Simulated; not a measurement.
The system is VSe2.

```
Se V
1.0
     3.35500    0.00000    0.00000
    -1.67750    2.90552    0.00000
     0.00000    0.00000    6.13400
Se V
2 1
Direct
  0.66667 0.33333 0.75000
  0.33333 0.66667 0.25000
  0.00000 0.00000 0.00000
```

Base run:

| Item | Value |
| --- | --- |
| Program | unnamed code |
| Functional | PBE |
| Potentials or basis | built-in PAW |
| Cutoff | 420 eV (not typed: the program's choice for these potentials) |
| k mesh | 9 × 9 × 5 |
| Occupations | fermi-dirac, width 0.05 eV |
| Spin | no spin polarisation |

Its results: band gap on the k mesh none (metal or under the smearing width); pressure 2.1 GPa; largest force 0.349 eV/Å.

The run is repeated on the same cell with these changes: spin from no spin polarisation to collinear spin, ferromagnetic start. What comes out?

Band gap on the k mesh none (metal or under the smearing width); pressure 2.9 GPa; net moment 0.68 μB per cell; site moments Se -0.04; V +0.66 μB; largest force 0.359 eV/Å.

Caveats: this functional lacks dispersion, which binds the layers, so the pressure and a relaxed spacing across them are unreliable.

Run times: of two timed runs behind this (PBE single point; inputs of 3 atoms), the shorter needed 1.9 s of wall time and the longer 6.6 s, on 2 threads of Arm Neoverse V2. The hosts were shared, and the program was a development build.
